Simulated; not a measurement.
# How much do the gradients of LiAlPHO₅ depend on the method?

Cell: a computed structure from the Materials Project (it need not be an observed phase).

Space group P-1 (No. 2); a = 5.0926, b = 5.2617, c = 7.1130 Å, α = 106.75°, β = 109.22°, γ = 97.91°.

| site | Wyckoff | site symmetry | x | y | z |
| --- | --- | --- | --- | --- | --- |
| Li | 2i | 1 | 0.7500 | 0.3940 | 0.3132 |
| Al3 | 1a | -1 | 0.0000 | 0.0000 | 0.0000 |
| Al4 | 1b | -1 | 0.0000 | 0.0000 | 0.5000 |
| H | 2i | 1 | 0.3379 | 0.0708 | 0.8475 |
| P | 2i | 1 | 0.3272 | 0.6431 | 0.2652 |
| O9 | 2i | 1 | 0.6975 | 0.6657 | 0.8415 |
| O11 | 2i | 1 | 0.3551 | 0.2402 | 0.5774 |
| O13 | 2i | 1 | 0.8746 | 0.3236 | 0.6101 |
| O15 | 2i | 1 | 0.2639 | 0.7925 | 0.1038 |
| O17 | 2i | 1 | 0.1360 | 0.9577 | 0.7744 |

One atom of each set is listed.

First run. The numbers come from a DFT calculation (PBE, plane waves and PAW, scalar-relativistic, 420 eV cutoff, Γ-centred 5×5×4 k-points, Fermi–Dirac smearing 0.02 eV).

```tsv
site	V_zz (10²¹ V/m²)	η
Li	0.13	0.89
Al3	-1.17	0.84
Al4	-0.85	1.00
H	3.33	0.08
P	-0.82	0.14
O9	10.10	0.35
O11	10.39	0.04
O13	9.62	0.24
O15	9.90	0.28
O17	10.22	0.79
```

Second run. The same atoms and settings, except that the functional is r2SCAN and the cutoff is 500 eV.

Task: What does the second run give?

Result: 

```json
{"site": "Li", "V_zz": "0.12", "η": "0.84", "change of V_zz": "-0.01"}
{"site": "Al3", "V_zz": "-1.12", "η": "0.84", "change of V_zz": "+0.05"}
{"site": "Al4", "V_zz": "0.85", "η": "0.92", "change of V_zz": "–"}
{"site": "H", "V_zz": "3.24", "η": "0.09", "change of V_zz": "-0.09"}
{"site": "P", "V_zz": "-0.87", "η": "0.21", "change of V_zz": "-0.05"}
{"site": "O9", "V_zz": "10.23", "η": "0.34", "change of V_zz": "+0.13"}
{"site": "O11", "V_zz": "10.51", "η": "0.04", "change of V_zz": "+0.12"}
{"site": "O13", "V_zz": "9.74", "η": "0.23", "change of V_zz": "+0.12"}
{"site": "O15", "V_zz": "10.04", "η": "0.26", "change of V_zz": "+0.14"}
{"site": "O17", "V_zz": "10.73", "η": "0.74", "change of V_zz": "+0.51"}
```

The largest change of V_zz along a kept axis is on O17, from 10.22 to 10.73. In per cent, |V_zz| changes by -4 on Al, -3 on H, +6 on P, +1 to +5 on O (all sites that start above 0.5, bar those whose gradient vanishes or changes sign or whose main axis turns by over 40°). On Al4 the largest principal value lies along another axis in the second run, so the two V_zz can't be compared directly.

For the first run: The largest force is 0.3 eV/Å, so the atoms aren't at the calculated equilibrium and relaxing them would move these values. With these PAW files V_zz is typically within 2 to 3 % of all-electron values, but misses above 10 % occur on Li.
For the second run: At this cell the r2SCAN pressure is -6 GPa, so with r2SCAN the cell would shrink if it were relaxed. The entry's cell may itself be off. The largest force is 0.7 eV/Å, so the atoms aren't at the calculated equilibrium and relaxing them would move these values. With these PAW files V_zz is typically within 2 to 3 % of all-electron values, but misses above 10 % occur on Al, Li.

Run times: of two timed runs behind this (inputs of 18 atoms), the shorter took 40 s of wall time and the longer 72 s, on one thread of Intel Xeon Platinum 8375C (Ice Lake). Launch command: `dft run input.yaml --threads 1 --pin off --max-ram 2560MiB --backend cpu --events-out ev --progress --plain --runs-dir out`. The hosts were shared, so the times are rough. The program was a development build.
